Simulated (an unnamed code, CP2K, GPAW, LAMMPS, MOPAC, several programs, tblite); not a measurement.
# ZnCdS2 from cheap methods to r2SCAN

Aim: run ZnCdS2 through methods of unlike cost and see what each gets, and at what price.

Method: no spin polarisation, static lattice; gaps from single points on the cell relaxed beforehand with r²SCAN, in LAMMPS, MOPAC, tblite, CP2K, GPAW, the unnamed code (versions at each run).

1 further run of the same task is left out (set aside as unsound or not needed).

### Step 1. The structure to begin with

It takes space group P3m1 (No. 156, trigonal). Conventional cell: a = 3.965 Å, b = 3.965 Å, c = 6.577 Å, α = 90.00°, β = 90.00°, γ = 120.00°. Zn (site symmetry 3m) is surrounded by 4 S at 2.33 to 2.40 Å. Cd (site symmetry 3m) is surrounded by 4 S at 2.50 to 2.53 Å. Around S (site symmetry 3m) lie 3 Zn at 2.40 Å and 1 Cd at 2.53 Å. Around S (site symmetry 3m) lie 1 Zn at 2.33 Å and 3 Cd at 2.50 Å.

Structure file:

```
CELL_PARAMETERS angstrom
3.96492 0.00000 0.00000
-1.98246 3.43372 0.00000
0.00000 0.00000 6.57685
ATOMIC_POSITIONS crystal
Zn 0.00000 0.00000 0.99995
Cd 0.33333 0.66667 0.50667
S 0.33333 0.66667 0.89189
S 0.00000 0.00000 0.35349
```

The structure type (database structure) is imposed and need not be the compound's stable one.

**Question.** The methods are CdTeZnSeHgS0.sw, PM6, PM7, GFN1-xTB (tblite), GFN2-xTB (tblite), PBE/DZVP, PBE/single-zeta, PBE/SZV, coarse PBE, GLLB-SC, PBE, r2SCAN. What gap does r2SCAN give on this cell, and which other methods (full PBE left aside) come nearest to r2SCAN and farthest in gap, volume and bulk modulus?

| quantity | value |
| --- | --- |
| r2SCAN | gap 1.88 eV, 22.38 Å³/atom, B₀ 68 GPa |
| gap: nearest and farthest of the other methods | coarse PBE (-0.45 eV), PM7 (+3.64 eV) |
| volume: nearest and farthest of the other methods | PBE/SZV (+0.1 %), GFN1-xTB (tblite) (+10.7 %) |
| bulk modulus: nearest and farthest of the other methods | PBE/DZVP, coarse PBE (about 12 % off); PM7 (+54 %) |

In words: For the gap, of the 9 methods compared (full PBE left aside), coarse PBE comes nearest to r2SCAN and PM7 is farthest. For the volume, of the 7 methods compared (full PBE left aside), PBE/SZV comes nearest to r2SCAN and GFN1-xTB (tblite) is farthest. For the bulk modulus (full PBE left aside), PBE/DZVP, coarse PBE tie for nearest to r2SCAN; PM7 is farthest. Classical potentials are fitted to lattice constants of common crystals, so a close volume there is built in, not predicted. A minimal basis or a coarse cutoff and mesh shifts results by its own error, so closeness to r2SCAN can be chance. Cluster runs see only the k-points that fold onto the zone centre, so their gaps can miss the band edges. GLLB-SC is compared with its derivative discontinuity added. No volume is given for PM6, PBE/single-zeta, which can hide a larger miss. CPU times on this cell: r2SCAN (46 s). GFN1-xTB (tblite) disagrees with r2SCAN even on whether there is a gap. r2SCAN is a yardstick, not the truth: it usually gives gaps below the measured ones.

Hardware for the timed runs behind this: 1 to 2 threads of Intel Xeon Platinum 8375C (Ice Lake). The hosts were shared with other jobs. The unnamed code was a development build.
